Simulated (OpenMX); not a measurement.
# In2O3 (R-3c) in OpenMX: a series of runs, part 2 of 2

OpenMX 3.8.5.

### Step 3. Single point, PBE, 12.61 Å³/atom

The input, In2O3.dat:

```
System.CurrrentDirectory             ./
System.Name                          In2O3
DATA.PATH                            ./DFT_DATA13
level.of.stdout                      1
level.of.fileout                     0
Species.Number                       2
<Definition.of.Atomic.Species
  In  In7.0-s3p2d1           In_PBE13
  O   O6.0-s2p2              O_PBE13
Definition.of.Atomic.Species>

Atoms.Number                         10
Atoms.SpeciesAndCoordinates.Unit     FRAC
<Atoms.SpeciesAndCoordinates
    1  In    0.8573100000    0.8573100000    0.8573100000   6.500  6.500
    2  In    0.6426900000    0.6426900000    0.6426900000   6.500  6.500
    3  In    0.1426900000    0.1426900000    0.1426900000   6.500  6.500
    4  In    0.3573100000    0.3573100000    0.3573100000   6.500  6.500
    5  O     0.0480000000    0.7500000000    0.4520000000   3.000  3.000
    6  O     0.7500000000    0.4520000000    0.0480000000   3.000  3.000
    7  O     0.4520000000    0.0480000000    0.7500000000   3.000  3.000
    8  O     0.9520000000    0.2500000000    0.5480000000   3.000  3.000
    9  O     0.2500000000    0.5480000000    0.9520000000   3.000  3.000
   10  O     0.5480000000    0.9520000000    0.2500000000   3.000  3.000
Atoms.SpeciesAndCoordinates>

Atoms.UnitVectors.Unit               Ang
<Atoms.UnitVectors
     2.7435000000    1.5839604635    4.8366666667
    -2.7435000000    1.5839604635    4.8366666667
     0.0000000000   -3.1679209270    4.8366666667
Atoms.UnitVectors>

scf.XcType                           GGA-PBE
scf.SpinPolarization                 off
scf.ElectronicTemperature            580.226
scf.energycutoff                     500.0
scf.maxIter                          100
scf.EigenvalueSolver                 band
scf.Kgrid                            7 7 7
scf.Mixing.Type                      rmm-diisk
scf.Init.Mixing.Weight               0.05
scf.Min.Mixing.Weight                0.001
scf.Max.Mixing.Weight                0.3
scf.Mixing.History                   25
scf.Mixing.StartPulay                8
scf.criterion                        1.0e-8
MD.Type                              nomd
```

Potentials or basis: OpenMX 2013 PBE set, In7.0-s3p2d1, O6.0-s2p2, fixed grid of 60 × 60 × 60 points.

Launch:

```
openmx In2O3.dat -nt 1 > In2O3.std
```

In2O3.out:

```text
Required cutoff energy (Ryd) for 3D-grids = 500.0000
      Used cutoff energy (Ryd) for 3D-grids = 487.8867, 487.8867, 487.8867
  Num. of grids of a-, b-, and c-axes = 60, 60, 60

  Num.Grid1.    60
  Num.Grid2.    60
  Num.Grid3.    60

  Cell_Volume =    851.026761387965 (Bohr^3)
  GridVol     =      0.003939938710 (Bohr^3)
  Cell vectors (bohr) of the grid cell (gtv)
    gtv_a =  0.086407720828,  0.049887520879,  0.152332911636
    gtv_b = -0.086407720828,  0.049887520879,  0.152332911636
    gtv_c =  0.000000000000, -0.099775041759,  0.152332911636
    |gtv_a| =  0.182099903695
    |gtv_b| =  0.182099903695
    |gtv_c| =  0.182099903694

***********************************************************

***********************************************************
                  SCF history at MD= 1
***********************************************************

   SCF=   1  NormRD=  1.000000000000  Uele= -53.063567996627
   SCF=   2  NormRD=  5.460582468181  Uele= -52.631794095711
   SCF=   3  NormRD=  5.438226053807  Uele= -52.620191020669
   SCF=   4  NormRD=  2.722077043528  Uele= -51.252557884888
   SCF=   5  NormRD=  1.116766523428  Uele= -50.420982382512
   SCF=   6  NormRD=  0.702440677474  Uele= -50.164190278565
   SCF=   7  NormRD=  0.507713387917  Uele= -50.126900694266
   SCF=   8  NormRD=  0.358766651055  Uele= -50.126506308818
   SCF=   9  NormRD=  0.029087847236  Uele= -50.142006411219
   SCF=  10  NormRD=  0.004785681602  Uele= -50.124381175881
   SCF=  11  NormRD=  0.000385222938  Uele= -50.119657572609
   SCF=  12  NormRD=  0.000061767041  Uele= -50.119584923072
   SCF=  13  NormRD=  0.000003225286  Uele= -50.119607107822
   SCF=  14  NormRD=  0.000000847617  Uele= -50.119599992143
   SCF=  15  NormRD=  0.000000428903  Uele= -50.119600687317
   SCF=  16  NormRD=  0.000000103449  Uele= -50.119600701089
[... 238 lines left out ...]
      7    O      3.303279294  3.303279294   6.606558587   0.000000000
      8    O      3.303279275  3.303279275   6.606558551   0.000000000
      9    O      3.303279289  3.303279289   6.606558577   0.000000000
     10    O      3.303279294  3.303279294   6.606558587   0.000000000

 Sum of MulP: up   =    44.00000 down          =    44.00000
              total=    88.00000 ideal(neutral)=    88.00000

  Decomposed Mulliken populations

    1   In          Up spin      Down spin     Sum           Diff
            multiple
  s           0    0.467954349  0.467954349   0.935908698   0.000000000
   sum over m      0.467954349  0.467954349   0.935908698   0.000000000
  s           1    0.007565966  0.007565966   0.015131931   0.000000000
   sum over m      0.007565966  0.007565966   0.015131931   0.000000000
  s           2   -0.000643917 -0.000643917  -0.001287833   0.000000000
   sum over m     -0.000643917 -0.000643917  -0.001287833   0.000000000
   sum over m+mul  0.474876398  0.474876398   0.949752796   0.000000000
  px          0    0.180696409  0.180696409   0.361392819   0.000000000
  py          0    0.180696365  0.180696365   0.361392729   0.000000000
  pz          0    0.180534967  0.180534967   0.361069933   0.000000000
   sum over m      0.541927741  0.541927741   1.083855481   0.000000000
  px          1    0.009339071  0.009339071   0.018678142   0.000000000
  py          1    0.009339058  0.009339058   0.018678117   0.000000000
  pz          1    0.008343108  0.008343108   0.016686215   0.000000000
[... 176 lines left out ...]
   sum over m      0.939317334  0.939317334   1.878634669   0.000000000
  s           1   -0.019314238 -0.019314238  -0.038628476   0.000000000
   sum over m     -0.019314238 -0.019314238  -0.038628476   0.000000000
   sum over m+mul  0.920003096  0.920003096   1.840006193   0.000000000
  px          0    0.780307575  0.780307575   1.560615149   0.000000000
  py          0    0.791625845  0.791625845   1.583251689   0.000000000
  pz          0    0.806991545  0.806991545   1.613983091   0.000000000
   sum over m      2.378924965  2.378924965   4.757849929   0.000000000
  px          1    0.001888511  0.001888511   0.003777023   0.000000000
  py          1   -0.000213526 -0.000213526  -0.000427052   0.000000000
  pz          1    0.002676247  0.002676247   0.005352494   0.000000000
   sum over m      0.004351233  0.004351233   0.008702465   0.000000000
   sum over m+mul  2.383276197  2.383276197   4.766552395   0.000000000

***********************************************************
       xyz-coordinates (Ang) and forces (Hartree/Bohr)
***********************************************************

<coordinates.forces
  10
    1    In    -0.00000  -0.00000  12.43957  -0.000222116525 -0.000040701456  0.005194782970
    2    In    -0.00000  -0.00000   9.32543  -0.000222122855  0.000040693909 -0.005194782084
    3    In     0.00000   0.00000   2.07043   0.000222116468  0.000040701465 -0.005194782970
    4    In     0.00000   0.00000   5.18457   0.000222122798 -0.000040693918  0.005194782083
    5     O    -1.92594  -0.16790   6.04583  -0.001924277324 -0.003479620951  0.000203128170
    6     O     0.81756   1.75186   6.04583  -0.001924275397  0.003479546766 -0.000203127197
    7     O     1.10837  -1.58396   6.04583   0.003415527178 -0.000000035350 -0.000000001036
    8     O     1.92594   0.16790   8.46417   0.001924277362  0.003479620950 -0.000203128177
    9     O    -0.81756  -1.75186   8.46417   0.001924275435 -0.003479546765  0.000203127204
   10     O    -1.10837   1.58396   8.46417  -0.003415527141  0.000000035350  0.000000001036
coordinates.forces>

***********************************************************
       Fractional coordinates of the final structure
***********************************************************

     1     In     0.85731000000000   0.85731000000000   0.85731000000000
     2     In     0.64269000000000   0.64269000000000   0.64269000000000
     3     In     0.14269000000000   0.14269000000000   0.14269000000000
     4     In     0.35731000000000   0.35731000000000   0.35731000000000
     5      O     0.04800000000000   0.75000000000000   0.45200000000000
     6      O     0.75000000000000   0.45200000000000   0.04800000000000
     7      O     0.45200000000000   0.04800000000000   0.75000000000000
     8      O     0.95200000000000   0.25000000000000   0.54800000000000
     9      O     0.25000000000000   0.54800000000000   0.95200000000000
    10      O     0.54800000000000   0.95200000000000   0.25000000000000
```

It took 4.3 min on 1 thread of Arm Neoverse V1, shared host; peak memory 1.5 GiB.

What came out:

```
Free energy            : -8913.4730 eV
Largest force          : 0.267 eV/Å
Band gap on the k mesh : 1.00 eV, indirect (least direct gap 1.04 eV)
Mulliken charges       : In +0.91; O -0.61 e
```

Caveat: the basis has few d functions beyond the semicore shells, which can make volumes several per cent too large; Mulliken charges move with the basis; spin-orbit coupling is left out, which moves the levels of the heavy elements; an odd mesh through Γ misses points on the zone boundary, where band edges often lie; the basis of atomic orbitals isn't converged, which shifts pressures, moduli and gaps.

### Step 4. Single point, PBE, 12.36 Å³/atom (volume scaled by 0.98)

In2O3.dat: that of step 3 with these lines changed.

```diff
@@ -28,5 +28,5 @@
 <Atoms.UnitVectors
-     2.7435000000    1.5839604635    4.8366666667
-    -2.7435000000    1.5839604635    4.8366666667
-     0.0000000000   -3.1679209270    4.8366666667
+     2.7250866935    1.5733295360    4.8042048385
+    -2.7250866935    1.5733295360    4.8042048385
+     0.0000000000   -3.1466590721    4.8042048385
 Atoms.UnitVectors>
@@ -36,3 +36,2 @@
 scf.ElectronicTemperature            580.226
-scf.energycutoff                     500.0
 scf.maxIter                          100
@@ -48 +47,3 @@
 MD.Type                              nomd
+scf.Ngrid                            60 60 60
+scf.energycutoff                     500.0
```

Launch:

```
openmx In2O3.dat -nt 1 > In2O3.std
```

It took 4.3 min on 1 thread of Arm Neoverse V1, shared host; peak memory 1.5 GiB.

Results (log left out):

- Free energy: -8913.2269 eV
- Largest force: 0.309 eV/Å
- Band gap on the k mesh: 1.17 eV, indirect (least direct gap 1.18 eV)
- Mulliken charges: In +0.92; O -0.61 e

Caveat: the basis has few d functions beyond the semicore shells, which can make volumes several per cent too large; Mulliken charges move with the basis; spin-orbit coupling is left out, which moves the levels of the heavy elements; an odd mesh through Γ misses points on the zone boundary, where band edges often lie; the basis of atomic orbitals isn't converged, which shifts pressures, moduli and gaps.

### Step 5. Single point, PBE, 12.86 Å³/atom (volume scaled by 1.02)

In2O3.dat: that of step 4 with these lines changed.

```diff
@@ -28,5 +28,5 @@
 <Atoms.UnitVectors
-     2.7250866935    1.5733295360    4.8042048385
-    -2.7250866935    1.5733295360    4.8042048385
-     0.0000000000   -3.1466590721    4.8042048385
+     2.7616694037    1.5944505736    4.8686985053
+    -2.7616694037    1.5944505736    4.8686985053
+     0.0000000000   -3.1889011472    4.8686985053
 Atoms.UnitVectors>
```

Launch:

```
openmx In2O3.dat -nt 1 > In2O3.std
```

Run time: 4.2 min. Hardware: 1 thread of Arm Neoverse V1, shared host; peak memory 1.4 GiB.

Results (log left out):

| Quantity | Value |
| --- | --- |
| Free energy | -8913.6518 eV |
| Largest force | 0.250 eV/Å |
| Band gap on the k mesh | 0.85 eV, indirect (least direct gap 0.89 eV) |
| Mulliken charges | In +0.90; O -0.60 e |

Caveat: the basis has few d functions beyond the semicore shells, which can make volumes several per cent too large; Mulliken charges move with the basis; spin-orbit coupling is left out, which moves the levels of the heavy elements; an odd mesh through Γ misses points on the zone boundary, where band edges often lie; the basis of atomic orbitals isn't converged, which shifts pressures, moduli and gaps.

### Step 6. Single point, PBE, 12.11 Å³/atom (volume scaled by 0.96)

In2O3.dat: that of step 5 with these lines changed.

```diff
@@ -28,5 +28,5 @@
 <Atoms.UnitVectors
-     2.7616694037    1.5944505736    4.8686985053
-    -2.7616694037    1.5944505736    4.8686985053
-     0.0000000000   -3.1889011472    4.8686985053
+     2.7064211304    1.5625529681    4.7712982932
+    -2.7064211304    1.5625529681    4.7712982932
+     0.0000000000   -3.1251059363    4.7712982932
 Atoms.UnitVectors>
```

Potentials or basis: OpenMX 2013 PBE set, In7.0-s3p2d1, O6.0-s2p2, fixed grid of 60 × 60 × 60 points.

Launch:

```
openmx In2O3.dat -nt 1 > In2O3.std
```

Run time: 4.4 min. Hardware: 1 thread of Arm Neoverse V1, shared host; peak memory 1.5 GiB.

Results (log left out):

- Free energy: -8912.9057 eV
- Largest force: 0.377 eV/Å
- Band gap on the k mesh: 1.33 eV, direct
- Mulliken charges: In +0.93; O -0.62 e

Caveat: the basis has few d functions beyond the semicore shells, which can make volumes several per cent too large; Mulliken charges move with the basis; spin-orbit coupling is left out, which moves the levels of the heavy elements; the basis of atomic orbitals isn't converged, which shifts pressures, moduli and gaps.

### Step 7. Single point, PBE, 13.12 Å³/atom (volume scaled by 1.04)

In2O3.dat: that of step 6 with these lines changed.

```diff
@@ -28,5 +28,5 @@
 <Atoms.UnitVectors
-     2.7064211304    1.5625529681    4.7712982932
-    -2.7064211304    1.5625529681    4.7712982932
-     0.0000000000   -3.1251059363    4.7712982932
+     2.7796028244    1.6048044389    4.9003143165
+    -2.7796028244    1.6048044389    4.9003143165
+     0.0000000000   -3.2096088777    4.9003143165
 Atoms.UnitVectors>
```

Launch:

```
openmx In2O3.dat -nt 1 > In2O3.std
```

Wall time 4.1 min (1 thread of Arm Neoverse V1, shared host); peak memory 1.4 GiB.

Results (log left out):

```yaml
Free_energy: -8913.7700 eV
Largest_force: 0.221 eV/Å
Band_gap_on_the_k_mesh: 0.69 eV, indirect (least direct gap 0.76 eV)
Mulliken_charges: In +0.90; O -0.60 e
```

Caveat: the basis has few d functions beyond the semicore shells, which can make volumes several per cent too large; Mulliken charges move with the basis; spin-orbit coupling is left out, which moves the levels of the heavy elements; an odd mesh through Γ misses points on the zone boundary, where band edges often lie; the basis of atomic orbitals isn't converged, which shifts pressures, moduli and gaps.

### Step 8. Single point, PBE, 11.85 Å³/atom (volume scaled by 0.94)

In2O3.dat: that of step 7 with these lines changed.

```diff
@@ -28,5 +28,5 @@
 <Atoms.UnitVectors
-     2.7796028244    1.6048044389    4.9003143165
-    -2.7796028244    1.6048044389    4.9003143165
-     0.0000000000   -3.2096088777    4.9003143165
+     2.6874944893    1.5516256668    4.7379314792
+    -2.6874944893    1.5516256668    4.7379314792
+     0.0000000000   -3.1032513336    4.7379314792
 Atoms.UnitVectors>
```

Launch:

```
openmx In2O3.dat -nt 1 > In2O3.std
```

It took 4.4 min on 1 thread of Arm Neoverse V1, shared host; peak memory 1.6 GiB.

The run converged. Its results:

```yaml
Free_energy: -8912.5004 eV
Largest_force: 0.405 eV/Å
Band_gap_on_the_k_mesh: 1.49 eV, direct
Mulliken_charges: In +0.93; O -0.62 e
```

Caveat: the basis has few d functions beyond the semicore shells, which can make volumes several per cent too large; Mulliken charges move with the basis; spin-orbit coupling is left out, which moves the levels of the heavy elements; the basis of atomic orbitals isn't converged, which shifts pressures, moduli and gaps.

### Step 9. Single point, PBE, 13.37 Å³/atom (volume scaled by 1.06)

In2O3.dat: that of step 8 with these lines changed.

```diff
@@ -28,5 +28,5 @@
 <Atoms.UnitVectors
-     2.6874944893    1.5516256668    4.7379314792
-    -2.6874944893    1.5516256668    4.7379314792
-     0.0000000000   -3.1032513336    4.7379314792
+     2.7973077783    1.6150263988    4.9315273511
+    -2.7973077783    1.6150263988    4.9315273511
+     0.0000000000   -3.2300527976    4.9315273511
 Atoms.UnitVectors>
```

Potentials or basis: OpenMX 2013 PBE set, In7.0-s3p2d1, O6.0-s2p2, fixed grid of 60 × 60 × 60 points.

Launch:

```
openmx In2O3.dat -nt 1 > In2O3.std
```

Wall time 4 min (1 thread of Arm Neoverse V1, shared host); peak memory 1.4 GiB.

It converged, with:

```
Free energy            : -8913.8339 eV
Largest force          : 0.205 eV/Å
Band gap on the k mesh : 0.54 eV, indirect (least direct gap 0.62 eV)
Mulliken charges       : In +0.89; O -0.59 e
```

Caveat: the basis has few d functions beyond the semicore shells, which can make volumes several per cent too large; Mulliken charges move with the basis; spin-orbit coupling is left out, which moves the levels of the heavy elements; an odd mesh through Γ misses points on the zone boundary, where band edges often lie; the basis of atomic orbitals isn't converged, which shifts pressures, moduli and gaps.

### Step 10. Equation of state, PBE

Potentials or basis: OpenMX 2013 PBE set, In7.0-s3p2d1, O6.0-s2p2, fixed grid of 60 × 60 × 60 points.

This step only gathers the single runs of the series.

Results:

| Quantity | Value |
| --- | --- |
| Equilibrium volume | 13.58 Å³/atom (rough: see the caveat) |
| Bulk modulus at fixed shape and positions | 152 GPa (rough) |

Energy against volume, from the lowest point:
```csv
volume (Å³/atom),energy (meV/atom)
11.854,133.35
12.106,92.83
12.359,60.70
12.611,36.10
12.863,18.21
13.115,6.39
13.368,0.00
```

Caveat: the basis has few d functions beyond the semicore shells, which can make volumes several per cent too large; the minimum lies near or beyond the end of the volumes run; volumes in these bases differ from converged ones by about 1 %, for some elements by several; the cell was scaled at fixed shape and fractional positions, which overstates the stiffness of a crystal with free parameters, most of all of layers and chains; the basis of atomic orbitals isn't converged, which shifts pressures, moduli and gaps.

### Step 11. Comparison with measurements

Step 2. Measured gap of In2O3: 3.08 eV (optical; powder; “Fabrication and performance enhancement of an In2O3/BiVO4 heterojunction for N-butanol gas sensing applications”, 2024, pmc:11650617). This calculation gives 1.00 eV (-2.08 eV). So large a miss can be the level of theory's own, or it may mean another phase, state or a wrong row. Spin-orbit coupling on In is left out. The value is that of PBE in an atomic basis (OpenMX 2013 PBE set, In7.0-s3p2d1, O6.0-s2p2, grid cutoff 500 Ry), whose error adds to the functional's,, without temperature or zero-point motion. Semilocal functionals fall short of measured gaps as a rule.
